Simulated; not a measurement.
# CdTe: stress in a strained cell

Aim: deform CdTe (equal xy, yz and zx engineering shear strains of -1 %) and compute stress, forces and field gradients with LAPW, PAW and all-electron datasets made for the crystal.

Method: DFT PBEsol, scalar-relativistic.

### Step 1. The system as given

It takes space group P6_3mc (No. 186, hexagonal). The conventional cell has a = 4.633 Å, b = 4.633 Å, c = 7.602 Å, α = 90.00°, β = 90.00°, γ = 120.00°. Cd (site symmetry 3m) has 4 Te at 2.84 to 2.85 Å as nearest neighbours. Te (site symmetry 3m) is surrounded by 4 Cd at 2.84 to 2.85 Å.

Coordinates:

```xyz
4
Lattice="4.6333 0.0000 0.0000 -2.3166 4.0125 0.0000 0.0000 0.0000 7.6024" Properties=species:S:1:pos:R:3 pbc="T T T"
Cd    0.0000    2.6750    0.0028
Cd    2.3166    1.3375    3.8040
Te    0.0000    2.6750    2.8481
Te    2.3166    1.3375    6.6494
```

Atoms are numbered in the order of the input: Cd1, Cd2, Te3, Te4.

### Step 2. After the deformation

Space group P6_3mc before, P1 after.

### Step 3. LAPW, all electrons

input.yaml

```yaml
crystal:
  lattice:
    - [4.6332671542, -0.0231663358, -0.0231663358]
    - [-2.3366962124, 4.0241102259, -0.0084794674]
    - [-0.0380121609, -0.0380121609, 7.60243218]
  atoms:
    - { symbol: Cd, position: [0.3333333333, 0.6666666667, 0.00036456] }
    - { symbol: Cd, position: [0.6666666667, 0.3333333333, 0.50036456] }
    - { symbol: Te, position: [0.3333333333, 0.6666666667, 0.37463544] }
    - { symbol: Te, position: [0.6666666667, 0.3333333333, 0.87463544] }
kpoints:
  mp_grid: { grid: [8, 8, 4] }
  band_path:
    path:
      - [0.0, 0.0, 0.0]
      - [0.0, 0.0, 0.5]
      - [-0.5, 0.5, 0.0]
      - [0.0, 0.0, 0.0]
      - [0.0, -0.5, 0.0]
      - [-0.5, 0.0, 0.5]
      - [0.0, 0.0, 0.0]
      - [-0.5, 0.0, 0.0]
      - [0.0, -0.5, 0.5]
    npoints: 5
scf:
  occupations: { method: fermi_dirac, width: 0.01 }
hamiltonian:
  xc: pbesol
  pseudopotentials: { kind: all_electron, lapw: { basis_error: 0.0005 } }
output:
  forces: true
  stress: true
  eigenvalues: true
```

Started as:

```bash
> dft run input.yaml --threads 1 --pin off --max-ram 6144MiB --backend cpu --events-out ev --progress --plain --runs-dir out
```

The program printed, cut to the lines that bear on the results:

```text
LAPW: plane waves up to 8.416 Å⁻¹, error target 5.0e-4 eV per atom; small_component_spin mean_spin; Cd in spheres of 1.418 Å, 20 of its electrons in bands, Dirac shells []; Te in spheres of 1.399 Å, 24 of its electrons in bands, Dirac shells []
[...]
Pseudopotentials: kind: all_electron
Pseudopotential: Cd, LAPW, valence charge 20, Koelling and Harmon's equation, gaussian nucleus
Pseudopotential: Te, LAPW, valence charge 24, Koelling and Harmon's equation, gaussian nucleus
Functional definition: PBEsol
[...]
Crystal: 4 atoms, lattice volume = 141.327 Å³
Basis set: ecut = 269.86604457141306 eV, 1413 PW (Γ), exchange–correlation at level 2
Bands: 53, of which v1, the nominal top of the filled ones, is band 44 counted from 1 (43 counted from 0)
Symmetry: 1 space group operations
Space group: P1 (ITA 1), of the structure as read, at distance tolerance 5.2e-5 Å
k-points: 132 of 256 (time reversal used)
[...]
SCF iter   1: F=—  HF=-673944.005808 eV  |F-HF|=—  |Δ(HF+E_count)|=         —  Δρ=1.93e-2  dr2=1.10e0  ethr=1.24e-3  ⟨swp⟩=2.0  Hψ=44938  notcnv=0
[...]
the basis was enlarged: its passes take 170.3 KiB over the memory plan, 1 of 1 planned eigensolver slots
[...]
SCF iter   9: F=-673943.528518 eV  HF=-673943.528518 eV  |F-HF|=3.61e-9  |Δ(HF+E_count)|=   1.26e-6  Δρ=3.78e-6  dr2=4.27e-8  ethr=8.09e-10  ⟨swp⟩=3.0  Hψ=21501  notcnv=0
[...]
NSCF: frozen V_eff on 41 k-points
SCF converged after 9 iterations
Free energy (F): -673943.528518 eV
[...]
E sigma→0 (E₀):  -673943.528518 eV
Fermi energy:    8.436694 eV
[...]
--- Forces (eV/Å), atoms counted from 1 ---
  atom   1  Cd     0.06919667     0.03103727    -0.00436331
  atom   2  Cd    -0.00856980     0.02950014    -0.00581816
  atom   3  Te     0.02021835    -0.02948961     0.00624309
  atom   4  Te    -0.08083473    -0.03103723     0.00392728
[...]
--- Stress (GPa, compression-positive) ---
       -1.237995       0.259210       0.169484
        0.259210      -1.240818       0.169389
        0.169484       0.169389      -1.271972
  P = ⅓ Tr σ = -1.2503 GPa (-12.503 kbar)
--- Band table (eV; the first three rows and the last of 132) ---
[...]
```

It took 3.6 min on 1 thread of Intel Xeon 6975P-C (Granite Rapids), shared host; peak memory 1.4 GiB.

Result: pressure -1.25 GPa; gap 0.57 eV, direct at Γ; largest force 0.087 eV/Å.

### Step 4. PAW with frozen cores

input.yaml, as its differences from that of step 3:

```diff
@@ -12,14 +12,2 @@
   mp_grid: { grid: [8, 8, 4] }
-  band_path:
-    path:
-      - [0.0, 0.0, 0.0]
-      - [0.0, 0.0, 0.5]
-      - [-0.5, 0.5, 0.0]
-      - [0.0, 0.0, 0.0]
-      - [0.0, -0.5, 0.0]
-      - [-0.5, 0.0, 0.5]
-      - [0.0, 0.0, 0.0]
-      - [-0.5, 0.0, 0.0]
-      - [0.0, -0.5, 0.5]
-    npoints: 5
 scf:
@@ -28,3 +16,3 @@
   xc: pbesol
-  pseudopotentials: { kind: all_electron, lapw: { basis_error: 0.0005 } }
+  pseudopotentials: { kind: paw }
 output:
@@ -33 +21,2 @@
   eigenvalues: true
+  efg: { contact_densities: true }
```

Started as:

```bash
> dft run input.yaml --threads 1 --pin off --max-ram 6144MiB --backend cpu --events-out ev --progress --plain --runs-dir out
```

The program printed, cut to the lines that bear on the results:

```text
Cd, Te: output.efg is read without spin–orbit coupling, which moves field gradients at and beside such atoms by some per cent and up to a factor of two; PAW files take it under magnetization.noncollinear and magnetization.spin_orbit
[...]
Pseudopotentials: kind: paw
Pseudopotential: Cd, paw, valence charge 20, recommended cutoff 420 eV (normal)
Pseudopotential: Te, paw, valence charge 16, recommended cutoff 420 eV (normal)
[... 1 set-up line as earlier in the session ...]
[...]
Crystal: 4 atoms, lattice volume = 141.327 Å³
Basis set: ecut = 420 eV, 2769 PW (Γ), exchange–correlation on 64×64×108 points (8 copies of the dense FFT grid, shifted against one another)
Bands: 44, of which v1, the nominal top of the filled ones, is band 36 counted from 1 (35 counted from 0)
[... 2 set-up lines as earlier in the session ...]
[...]
--- Stress (GPa, compression-positive) ---
       -1.247019       0.259346       0.169585
        0.259346      -1.249839       0.169494
        0.169585       0.169494      -1.281377
  P = ⅓ Tr σ = -1.2594 GPa (-12.594 kbar)
--- PAW observables at the nuclei: V_zz in 10²¹ V/m², potentials from the cell's mean, atoms counted from 1 ---
  atom   1  Cd V_zz =    -0.726286   η = 0.6764   by run symmetry: allowed
            electrostatic potential = -7703.647651 V   contact ρ = 1034392.172461 e/Å³
  atom   2  Cd V_zz =    +0.473279   η = 0.5181   by run symmetry: allowed
            electrostatic potential = -7703.647953 V   contact ρ = 1034392.149322 e/Å³
  atom   3  Te V_zz =    -1.190077   η = 0.8413   by run symmetry: allowed
            electrostatic potential = -8645.702505 V   contact ρ = 1466639.226100 e/Å³
  atom   4  Te V_zz =    +0.945470   η = 0.7517   by run symmetry: allowed
            electrostatic potential = -8645.702293 V   contact ρ = 1466639.224961 e/Å³
--- Band table (eV; the first three rows and the last of 132) ---
[...]
```

It took 34 s on 1 thread of Intel Xeon 6975P-C (Granite Rapids), shared host; peak memory 0.84 GiB.

Read from it: pressure -1.26 GPa; gap on the k mesh 0.57 eV; largest force 0.087 eV/Å; Vzz Cd1 -0.73 (η = 0.68), Cd2 0.47 (η = 0.52), Te3 -1.19 (η = 0.84), Te4 0.95 (η = 0.75) (10²¹ V/m²).

### Step 5. Datasets made for this crystal

input.yaml, as its differences from that of step 4:

```diff
@@ -16,3 +16,3 @@
   xc: pbesol
-  pseudopotentials: { kind: paw }
+  pseudopotentials: { kind: all_electron, datasets: crystal }
 output:
```

Started as:

```bash
> dft run input.yaml --threads 1 --pin off --max-ram 6144MiB --backend cpu --events-out ev --progress --plain --runs-dir out
```

The program printed:

```text
hamiltonian.pseudopotentials.datasets: crystal makes datasets for this crystal and solves the spheres of its atoms anew in each pass: cutoff 240.0 eV, the density's 960.0 eV; for an error of 0.50 meV an atom under PBE, 2.0 meV for the cell; an energy difference from a run of another recipe may be off by several times the error for the cell, under r2SCAN by more, where some 0.1 meV an atom stays at smaller errors; Cd in spheres of 1.376 Å, 12 of its electrons in bands, 8 on its site; Te in spheres of 1.376 Å, 6 of its electrons in bands, 10 on its site; only band paths and densities of states list, in semicore columns, the levels of the semicore shells that are solved separately: 4s of Cd, 4p of Cd, 4d of Te
Cd, Te: output.efg is read without spin–orbit coupling, which moves field gradients at and beside such atoms by some per cent and up to a factor of two; PAW files take it under magnetization.noncollinear and magnetization.spin_orbit
Engine: dft
[... 1 set-up line as earlier in the session ...]
Pseudopotential: Cd, paw, valence charge 20, recommended cutoff 240 eV (normal), Koelling and Harmon's equation, gaussian nucleus
Pseudopotential: Te, paw, valence charge 16, recommended cutoff 240 eV (normal), Koelling and Harmon's equation, gaussian nucleus
[... 1 set-up line as earlier in the session ...]
  exchange = pbesol_x
  correlation = pbesol_c
Crystal: 4 atoms, lattice volume = 141.327 Å³
Basis set: ecut = 240 eV, 1175 PW (Γ), exchange–correlation on 48×48×80 points (8 copies of the dense FFT grid, shifted against one another)
Bands: 22, of which v1, the nominal top of the filled ones, is band 18 counted from 1 (17 counted from 0)
[... 2 set-up lines as earlier in the session ...]
k-points: 132 of 256 (time reversal used)
Non-local potential: Cd, projectors of the file, l = 0: 1, l = 1: 1, l = 2: 2
Non-local potential: Te, projectors of the file, l = 0: 1, l = 1: 1
PAW form: soft (Blöchl's): semilocal exchange-correlation on the pseudo side does not see the compensation charge
PAW one-centre angular grid: Cd, 590 points (default); XC on its mesh's 1869 points in the sphere
PAW one-centre angular grid: Te, 110 points (default); XC on its mesh's 1857 points in the sphere
Initial density: superposition of atomic densities (neutral atoms: chi_scale 0, normalization atom)
Initial wavefunctions: pseudopotential atomic-orbital guess
Functional: x = pbesol(κ = 0.804, μ = 0.12345679012345678), c = pbesol(β = 0.046)
iter 1 solved again at ethr=4.25e-3 eV; its pass at ethr=1.00e-1 eV (dr2=1.53e0 eV) is discarded
SCF iter   1: F=—  HF=-673944.004506 eV  |F-HF|=—  |Δ(HF+E_count)|=         —  Δρ=2.26e-2  dr2=1.45e0  ethr=4.25e-3  ⟨swp⟩=4.3  Hψ=15678  notcnv=0
preconditioner: auto → Resta (q_TF=auto, 2.172 Å⁻¹)  ε∞=5.0  [insulator: Δε(μ)=0.904 eV  Ē_g=9.346 eV  σ=0.010 eV  W_gap=1.00  n_scr=22 (ndim 8)  ℏωp=18.7 eV  f_vac=0.029  D(μ)=0.00/eV (n_scr^D=0)  ε∞_Penn≈5.0]
SCF iter   2: F=—  HF=-673943.600883 eV  |F-HF|=—  |Δ(HF+E_count)|=   4.04e-1  Δρ=1.12e-2  dr2=2.80e-1  ethr=4.02e-3  ⟨swp⟩=2.8  Hψ=6059  notcnv=0  defer=3
iter 3 solved again at ethr=5.87e-5 eV; its pass at ethr=7.78e-4 eV (dr2=2.11e-2 eV) is discarded
SCF iter   3: F=—  HF=-673943.529234 eV  |F-HF|=—  |Δ(HF+E_count)|=   7.16e-2  Δρ=3.56e-3  dr2=1.98e-2  ethr=5.87e-5  ⟨swp⟩=2.8  Hψ=13899  notcnv=0  defer=23
SCF iter   4: F=—  HF=-673943.524684 eV  |F-HF|=—  |Δ(HF+E_count)|=   4.55e-3  Δρ=1.54e-3  dr2=2.54e-3  ethr=5.50e-5  ⟨swp⟩=3.2  Hψ=7952  notcnv=0  defer=24
SCF iter   5: F=—  HF=-673943.528728 eV  |F-HF|=—  |Δ(HF+E_count)|=   4.04e-3  Δρ=5.95e-4  dr2=4.83e-4  ethr=7.06e-6  ⟨swp⟩=3.3  Hψ=6181  notcnv=0  defer=34
SCF iter   6: F=—  HF=-673943.528865 eV  |F-HF|=—  |Δ(HF+E_count)|=   1.37e-4  Δρ=2.61e-4  dr2=1.25e-4  ethr=1.34e-6  ⟨swp⟩=2.2  Hψ=6447  notcnv=0  defer=19
SCF iter   7: F=—  HF=-673943.528948 eV  |F-HF|=—  |Δ(HF+E_count)|=   8.32e-5  Δρ=5.54e-5  dr2=6.74e-6  ethr=3.46e-7  ⟨swp⟩=3.3  Hψ=7541  notcnv=0  defer=24
SCF iter   8: F=—  HF=-673943.528971 eV  |F-HF|=—  |Δ(HF+E_count)|=   2.21e-5  Δρ=1.80e-5  dr2=9.01e-7  ethr=1.87e-8  ⟨swp⟩=3.2  Hψ=6582  notcnv=0  defer=14
SCF iter   9: F=-673943.528973 eV  HF=-673943.528972 eV  |F-HF|=7.04e-8  |Δ(HF+E_count)|=   1.88e-6  Δρ=5.42e-6  dr2=5.64e-8  ethr=2.50e-9  ⟨swp⟩=3.3  Hψ=7461  notcnv=0  defer=7
SCF 1 converged in 9 iterations: F = -673943.528973 eV  dr2 = 5.64e-8
  Residual-converged pass: ⟨swp⟩=4.1  Hψ=7284  notcnv=0  max |occ|·‖R‖ = 6.6e-6 eV (tolerance 6.7e-6 eV)  dr2=5.72e-8  dr2_onsite=2.30e-8  max |Δocc| = 2.2e-17
SCF converged after 9 iterations
Free energy (F): -673943.528973 eV
Harris-Foulkes:  -673943.528973 eV  (|F-HF|=7.04e-8)
Internal energy: -673943.528973 eV  (E = F + TS)
E sigma→0 (E₀):  -673943.528973 eV
Past the cutoff: the bands carry plane waves up to 1.75 times it, of which those up to 1.5 times it add -0.000308 eV an atom, each by itself; the spheres take 0.000465 eV an atom off the energy for waves past 1.75 times it
By the cutoff:   a pressure is off by up to 0.007 GPa (1.2 times the spheres' own share and the shells' term, over an atom's volume, and 0.004 GPa: a bound that held against runs at twice the plane waves)
Past the cutoffs: a stress includes 0.0013 GPa for waves and charges beyond them, in addition to the slope of what the spheres take
In the spheres:  the bands' charges fall short by 3.5e-6 e at most (sound up to 1e-3), those of shells solved beside the bands by 3.6e-7 e (sound up to 5e-4)
Fermi energy:    8.436666 eV
--- Per-component energies (eV) ---
  The terms above E_closure are by the made datasets' own strengths, without shells solved beside the bands.
--- Forces (eV/Å), atoms counted from 1 ---
  atom   1  Cd     0.06922565     0.03104682    -0.00434315
  atom   2  Cd    -0.00857985     0.02950814    -0.00580795
  atom   3  Te     0.02023001    -0.02950300     0.00622006
  atom   4  Te    -0.08087722    -0.03105563     0.00390586
  max |Σ_I F_I| component: 2.52e-5 eV/Å
--- Stress (GPa, compression-positive) ---
       -1.238162       0.259287       0.169504
        0.259287      -1.240997       0.169409
        0.169504       0.169409      -1.272162
  P = ⅓ Tr σ = -1.2504 GPa (-12.504 kbar)
  It holds what live shells' own plane waves past their cutoff add
--- PAW observables at the nuclei: V_zz in 10²¹ V/m², potentials from the cell's mean, atoms counted from 1 ---
  atom   1  Cd V_zz =    -0.742483   η = 0.6715   by run symmetry: allowed
            electrostatic potential = -7701.681326 V   contact ρ = 1034362.422997 e/Å³
  atom   2  Cd V_zz =    +0.481339   η = 0.5252   by run symmetry: allowed
            electrostatic potential = -7701.681698 V   contact ρ = 1034362.400073 e/Å³
  atom   3  Te V_zz =    -1.180856   η = 0.8421   by run symmetry: allowed
            electrostatic potential = -8643.738070 V   contact ρ = 1466465.097474 e/Å³
  atom   4  Te V_zz =    +0.939861   η = 0.7607   by run symmetry: allowed
            electrostatic potential = -8643.737814 V   contact ρ = 1466465.096486 e/Å³
--- Band table (eV; the first three rows and the last of 132) ---
  k-point 0: bands = ["-2.8938", "-2.5204", "-0.0108", "-0.0058", "-0.0018", "0.0378", "0.0408", "0.2099", "0.2109", "0.2398", "0.2401", "0.5413", "3.8566", "7.3712", "7.3985", "8.0586", "8.1191", "8.1523", "8.7206", "9.6749"]
  k-point 1: bands = ["-2.8378", "-2.5727", "-0.0016", "0.0031", "0.0273", "0.0313", "0.0345", "0.2152", "0.2160", "0.2365", "0.2367", "0.3963", "4.3194", "6.8468", "7.4690", "7.4965", "7.9960", "8.0250", "9.7139", "9.7941"]
  k-point 2: bands = ["-2.7040", "-2.7030", "0.0098", "0.0131", "0.0179", "0.0197", "0.1649", "0.1656", "0.2262", "0.2264", "0.2279", "0.2284", "5.4378", "5.4384", "7.7054", "7.7214", "7.7465", "7.7624", "10.0351", "10.0364"]
  k-point 131: bands = ["-2.4620", "-2.4594", "0.0670", "0.0690", "0.0845", "0.0878", "0.1937", "0.1951", "0.2397", "0.2400", "0.5849", "0.5888", "3.9272", "3.9373", "6.7545", "6.7786", "6.8611", "6.8645", "10.3261", "10.3395"]
```

It took 39 s on 1 thread of Intel Xeon 6975P-C (Granite Rapids), shared host; peak memory 1.5 GiB.

In short: pressure -1.25 GPa; gap on the k mesh 0.57 eV; largest force 0.087 eV/Å; Vzz Cd1 -0.74 (η = 0.67), Cd2 0.48 (η = 0.53), Te3 -1.18 (η = 0.84), Te4 0.94 (η = 0.76) (10²¹ V/m²).

### Step 6. Stress and forces compared

Stress (GPa, compression positive):

| method | xx | yy | zz | yz | xz | xy |
| --- | --- | --- | --- | --- | --- | --- |
| LAPW | -1.24 | -1.24 | -1.27 | 0.17 | 0.17 | 0.26 |
| PAW | -1.25 | -1.25 | -1.28 | 0.17 | 0.17 | 0.26 |
| crystal datasets | -1.24 | -1.24 | -1.27 | 0.17 | 0.17 | 0.26 |

Forces (eV/Å):

| atom | LAPW x | LAPW y | LAPW z | PAW x | PAW y | PAW z | crystal datasets x | crystal datasets y | crystal datasets z |
| --- | --- | --- | --- | --- | --- | --- | --- | --- | --- |
| Cd1 | 0.069 | 0.031 | -0.004 | 0.069 | 0.031 | -0.004 | 0.069 | 0.031 | -0.004 |
| Cd2 | -0.009 | 0.030 | -0.006 | -0.009 | 0.029 | -0.006 | -0.009 | 0.030 | -0.006 |
| Te3 | 0.020 | -0.029 | 0.006 | 0.020 | -0.029 | 0.006 | 0.020 | -0.030 | 0.006 |
| Te4 | -0.081 | -0.031 | 0.004 | -0.081 | -0.031 | 0.004 | -0.081 | -0.031 | 0.004 |

| method | pressure (GPa) | gap on the k mesh (eV) | largest force (eV/Å) | Vzz Cd1 (10²¹ V/m²) | Vzz Cd2 (10²¹ V/m²) | Vzz Te3 (10²¹ V/m²) | SCF cycles, all passes |
| --- | --- | --- | --- | --- | --- | --- | --- |
| LAPW | -1.25 | 0.57 | 0.087 | – | – | – | 9 |
| PAW | -1.26 | 0.57 | 0.087 | -0.73 | 0.47 | -1.19 | 7 |
| crystal datasets | -1.25 | 0.57 | 0.087 | -0.74 | 0.48 | -1.18 | 9 |

### Step 7. What came out

| quantity | value |
| --- | --- |
| pressure | LAPW -1.25, PAW -1.26, crystal datasets -1.25 GPa |
| largest shear or deviatoric stress (LAPW) | 0.26 GPa |

**Reading.** The largest part of the stress beyond the pressure is 0.26 GPa in size, in the xy component; the atoms are carried along and not relaxed. No run of the undeformed cell stands beside it, so the pressure holds what the given cell had before the change. PAW: stress within 0.01 GPa of LAPW, forces within 1 meV/Å. Crystal datasets: stress within 0.01 GPa of LAPW, forces within 1 meV/Å. Spin-orbit coupling is left out, though the cell holds Te; in elements this heavy it can shift bands and gaps by tenths of an eV.

The gaps are Kohn-Sham values of a semilocal functional, not quasiparticle or optical gaps. Such gaps usually fall short of the measured ones; spin-orbit coupling, left out here, narrows gaps with Te, so the two errors partly cancel.
